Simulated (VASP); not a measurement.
A run of VASP 6.6.1 is set up as follows.

File POSCAR:

```
SiO2                                    
1.0
    4.9492927061      0.0000000000      0.0000000000
   -2.4746463531      4.2862132142     -0.0000000000
    0.0000000000     -0.0000000000      5.4443870500
  Si              O             
     3     6
Direct
     0.5301790381034543    0.0000000000000000    0.3333333332999970
     0.0000000000000000    0.5301790381034543    0.6666666667000030
     0.4698209618965457    0.4698209618965457    0.0000000000000000
     0.1450507519355985    0.4127928090671018    0.8814986889866362
     0.5872071909328982    0.7322579428684967    0.2148320222866332
     0.2677420571315033    0.8549492480644015    0.5481653556866392
     0.4127928090671018    0.1450507519355985    0.1185013110133638
     0.7322579428684967    0.5872071909328982    0.7851679777133668
     0.8549492480644015    0.2677420571315033    0.4518346443133608
```

File INCAR.step1:

```
PREC     = Accurate       # precision mode
ENCUT    = 520            # plane-wave cutoff, eV
EDIFF    = 1E-5           # SCF threshold, eV
ISMEAR   = 0              # smearing method
SIGMA    = 0.03           # smearing width, eV
LREAL    = F              # projectors in reciprocal space
LASPH    = T              # aspherical terms in the spheres
NELM     = 80             # most SCF steps
ALGO     = Normal         # electronic algorithm
ISIF     = 2              # what is computed and relaxed
LWAVE    = T              # write WAVECAR
LCHARG   = F              # write CHGCAR
GGA      = PE             # functional
```

The input INCAR.step2:

```
PREC     = Accurate       # precision mode
ENCUT    = 520            # plane-wave cutoff, eV
EDIFF    = 1E-7           # SCF threshold, eV
ISMEAR   = 0              # smearing method
SIGMA    = 0.03           # smearing width, eV
LREAL    = F              # projectors in reciprocal space
LASPH    = T              # aspherical terms in the spheres
NELM     = 80             # most SCF steps
ALGO     = Normal         # electronic algorithm
ISIF     = 2              # what is computed and relaxed
LWAVE    = F              # write WAVECAR
LCHARG   = F              # write CHGCAR
GGA      = PE             # functional
LHFCALC  = T              # exact exchange
HFSCREEN = 0.2            # screening, 1/A
PRECFOCK = Fast         
ISTART   = 1
```

KPOINTS

```
regular mesh
0
Gamma
  3 3 3
```

Contents of KPOINTS_OPT:

```
explicit points
6
Reciprocal
 0.0000000000  0.0000000000  0.0000000000 1
 0.0000000000  0.0000000000  0.5000000000 1
 0.3333333333  0.3333333333  0.5000000000 1
 0.3333333333  0.3333333333  0.0000000000 1
 0.5000000000  0.0000000000  0.5000000000 1
 0.5000000000  0.0000000000  0.0000000000 1
```

Potentials or basis: VASP PAW PBE potentials, release 64 (Si, O).

Run with:

```console
$ cat potpaw_PBE.64/Si/POTCAR potpaw_PBE.64/O/POTCAR > POTCAR
$ cp INCAR.step1 INCAR
$ mpirun -np 8 vasp_std > vasp.out
$ cp INCAR.step2 INCAR
$ mpirun -np 8 vasp_std > vasp.out
```

(1) What does it give for the pressure?

(2) Predict the largest force.

(3) Predict the band gap on the k mesh.

(4) Estimate the band gap along the path.

## Answers

(1) -2.9 GPa.

(2) 0.279 eV/Å.

(3) 7.69 eV, indirect (least direct gap 8.01 eV).

(4) 7.69 eV, indirect (least direct gap 8.01 eV).

Caveat: the k mesh is coarse (spacing up to 0.49 Å⁻¹), so the values aren't converged, least of all with exact exchange; the PAW data sets were made with another functional, which shifts forces and pressure a little.

The HSE06 band structure behind this (9 atoms in its input) took 3.4 min (wall time) on 8 MPI ranks of Intel Xeon Platinum 8488C (Sapphire Rapids). The host was shared with other jobs.
